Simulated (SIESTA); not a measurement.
**Cu2RhO2 in SIESTA: the effect of basis**

Slab: Cu2RhO2, a slab with vacuum.

```
CELL_PARAMETERS angstrom
3.07500 0.00000 0.00000
-1.53750 2.66303 0.00000
0.00000 0.00000 20.72167
ATOMIC_POSITIONS crystal
Cu 0.66667 0.33333 0.36194
O 0.66667 0.33333 0.45389
Rh 0.00000 0.00000 0.50000
O 0.33333 0.66667 0.54611
Cu 0.33333 0.66667 0.63806
```

Alike in all runs:

- Program: SIESTA 5.4.2
- Task: single point
- Functional: PBE
- Potentials or basis: PseudoDojo 0.4 standard (PBE files)
- Grid cutoff: 800 Ry
- Energy shift: 0.003 Ry
- k mesh: 10 × 10 × 1
- Occupations: fermi-dirac, width 0.05 eV
- Spin: no spin polarisation

One run gave: largest force 1.05 eV/Å. Which basis did it use?
A. DZDP
B. TZP
C. TZDP
D. SZ
E. DZ

A.

| basis | largest force (eV/Å) |
| --- | --- |
| SZ | 1.59 |
| SZP | 1.22 |
| DZ | 0.98 |
| DZP | 1.01 |
| DZDP | 1.05 |
| TZP | 0.91 |
| TZDP | 0.99 |

Caveats: an odd number of electrons without spin polarisation forces a metal; a magnetic or distorted state may lie lower; the run has no spin polarisation; the basis has no polarisation orbitals (some runs).

Run times: 7 timed runs behind this (PBE single point; inputs of 5 atoms) took 22 s to 2.6 min of wall time each (median 68 s), on one thread of Arm Neoverse V2. Launch command of the longest: `siesta < Cu2RhO2.fdf > Cu2RhO2.out 2>&1`. The hosts were shared with other jobs.
